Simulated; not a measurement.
**Li2VO3F, one structure, two calculations**

Cell: a Materials Project structure (computed, not necessarily an observed phase).

Space group Cc (No. 9); a = 8.0333, b = 8.2983, c = 9.2979 Å, β = 114.34°.

```csv
site,Wyckoff,site symmetry,x,y,z
Li1,4a,1,0.5711,0.8843,0.6343
Li2,4a,1,0.3128,0.8855,0.1339
Li3,4a,1,0.8199,0.1291,0.6402
Li7,4a,1,0.4445,0.8906,0.8750
V9,4a,1,0.4629,0.6559,0.3867
V11,4a,1,0.5287,0.6434,0.0987
O13,4a,1,0.5489,0.3855,0.0962
O14,4a,1,0.4443,0.8591,0.3830
O16,4a,1,0.8331,0.8769,0.6479
O17,4a,1,0.5524,0.8515,0.1078
O19,4a,1,0.1587,0.8779,0.8522
O22,4a,1,0.4422,0.3821,0.3979
F25,4a,1,0.3076,0.1234,0.1449
F26,4a,1,0.7001,0.1228,0.3642
```

One atom of each set is listed; the run and its k-mesh use a cell of 28 atoms with edges of 5.77, 5.77, 9.30 Å.

First run. Computed with an electronic-structure code: DFT, PBE, plane waves and PAW, scalar-relativistic, 420 eV cutoff, Γ-centred 4×4×3 k-points, Fermi–Dirac smearing 0.02 eV.

```csv
site,V_zz (10²¹ V/m²),η
Li1,-0.10,0.13
Li2,-0.100,0.34
Li3,-0.085,0.54
Li7,-0.058,0.18
V9,3.77,0.42
V11,5.29,0.66
O13,1.35,0.87
O14,-2.39,0.87
O16,2.55,0.61
O17,-2.30,0.79
O19,-4.19,0.58
O22,1.58,0.38
F25,6.71,0.50
F26,7.72,0.75
```

Second run. The same atoms and settings, except that the gradients are read without the response of the frozen cores to their surroundings (frozen_core: stored), which the first run includes.

Problem. Given the first result, estimate the second.

Solution. 

| site | V_zz | η | change of V_zz |
| --- | --- | --- | --- |
| Li1 | -0.10 | 0.13 | 0.00 |
| Li2 | -0.100 | 0.34 | 0.00 |
| Li3 | -0.085 | 0.54 | 0.00 |
| Li7 | -0.058 | 0.18 | 0.00 |
| V9 | 3.93 | 0.39 | +0.16 |
| V11 | 5.45 | 0.63 | +0.16 |
| O13 | 1.40 | 0.87 | +0.05 |
| O14 | -2.47 | 0.83 | -0.08 |
| O16 | 2.63 | 0.61 | +0.08 |
| O17 | -2.38 | 0.77 | -0.08 |
| O19 | -4.32 | 0.57 | -0.13 |
| O22 | 1.60 | 0.40 | +0.02 |
| F25 | 6.86 | 0.50 | +0.15 |
| F26 | 7.89 | 0.75 | +0.17 |

The largest change of V_zz is on F26, from 7.72 to 7.89. In per cent, |V_zz| changes by +3 to +4 on V, +1 to +4 on O, +2 on F (all sites that start above 0.5).

The largest force is 1.0 eV/Å, so the atoms aren't at the calculated equilibrium and relaxing them would move these values.
For the first run: With these PAW files V_zz is typically within 2 to 3 % of all-electron values, but misses above 10 % occur on Li.

Timing: of two timed runs behind this (inputs of 28 atoms), the shorter took 2 min of wall time and the longer 2.1 min, on one thread of Arm Neoverse V1. Launch command: `dft run input.yaml --threads 1 --pin off --max-ram 2560MiB --backend cpu --events-out ev --progress --plain --runs-dir out`. The hosts were shared, so the times are rough. The program was a development build.
